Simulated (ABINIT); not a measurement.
The system is SiC (Moissanite 3C).

```
Si C
1.0
     0.00000    2.17900    2.17900
     2.17900    0.00000    2.17900
     2.17900    2.17900    0.00000
Si C
1 1
Direct
  0.00000 0.00000 0.00000
  0.75000 0.75000 0.75000
```

Base run:

- Program: ABINIT 10.8.3 (patched build)
- Functional: BP86
- Potentials or basis: JTH PAW PBE v2.0
- Cutoff: 544 eV
- k mesh: 10 × 10 × 10
- Occupations: fermi-dirac, width 0.05 eV
- Spin: no spin polarisation

Its results: band gap on the k mesh 1.44 eV, indirect (least direct gap 4.64 eV); pressure 4.1 GPa.

**Question.** After a change of settings the same cell gave: band gap on the k mesh 1.46 eV, indirect (least direct gap 4.63 eV); pressure 4.9 GPa. Which change was it?
A. functional from BP86 to PBE; potentials or basis from JTH PAW PBE v2.0 to SG15 NC PBE v1.2; cutoff from 544 eV to 1116 eV
B. potentials or basis from JTH PAW PBE v2.0 to PseudoDojo NC SR PBE v0.4.1 standard; cutoff from 544 eV to 1116 eV
C. functional from BP86 to PBE; k mesh from 10 × 10 × 10 to 4 × 4 × 4
D. functional from BP86 to RPBE; potentials or basis from JTH PAW PBE v2.0 to PseudoDojo NC SR PBE v0.4.1 standard; cutoff from 544 eV to 1116 eV

**Answer.** B.

Caveats: the PAW data sets were made with another functional, which shifts forces and pressure a little (some runs); the potentials were made for another functional, which shifts forces and pressure (some runs).

Not every run made on this cell is shown here.

Cost: 12 timed runs behind this (inputs of 2 atoms) took 3.5 s to 3 min of wall time each (median 34 s), on one thread of various AMD EPYC and Arm Neoverse processors. Among them: PBE single point (2 runs), 3.5 to 9.1 s each; RPBE band structure, 22 s; BP86 band structure (2 runs), 26 to 54 s each; PBE band structure, 62 s. Each time covers all that its run computed. The hosts were shared with other jobs, which can slow a run.
